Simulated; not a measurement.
Structures of K₂Te: which is lowest?

Plane-wave DFT with scalar-relativistic PAW potentials, cutoff 420 eV, Γ-centred meshes chosen by cell and gap, Gaussian smearing with energies taken to zero width. Every cell was relaxed (cell and atoms) in a run of its own, within the symmetry of its start. Functional: PBE.

Relaxed structures (starts from databases or built by putting these elements on another compound's sites):
A. Fm-3m, 3 atoms in the computed cell, a = 8.231 Å; sites (symmetry × multiplicity) K -43m × 8, Te m-3m × 4; start: database
B. I4/mmm, 3 atoms in the computed cell, a = 4.779 Å, c = 10.279 Å; sites (symmetry × multiplicity) K 4mm × 4, Te 4/mmm × 2; start: built

Task: Rank them by energy. Could pressure change the order?

Result:
| structure | group | E − E(lowest) (meV/atom) | V (Å³/atom) | gap on mesh (eV) |
| --- | --- | --- | --- | --- |
| A | Fm-3m | 0.0 | 46.47 | 2.14 |
| B | I4/mmm | 130 | 39.12 | 1.41 |

A is lowest, 130 meV/atom under B. B is denser by 7.35 Å³/atom, so pressure favours it: ΔE/ΔV, with ΔE in eV and 1 eV/Å³ = 160.2 GPa, gives about 2.8 GPa for equal enthalpy if both cells were rigid, a rough figure since the two compress differently. Other structures may lie lower than all of these, and vibrations aren't counted.

Spin-orbit coupling is left out, which matters for the bands of heavy elements.

Of two timed runs behind this (PBE cell relaxation; inputs of 3 atoms), the shorter took 22 s of wall time and the longer 24 s, on one thread of Arm Neoverse N1 or Intel Xeon Platinum 8488C (Sapphire Rapids). Launch command of the longer: `dft run input.yaml --threads 1 --pin off --max-ram 1331MiB --backend cpu --events-out ev --progress --plain --runs-dir out`. The hosts were shared, so the times are rough. The program was a development build.
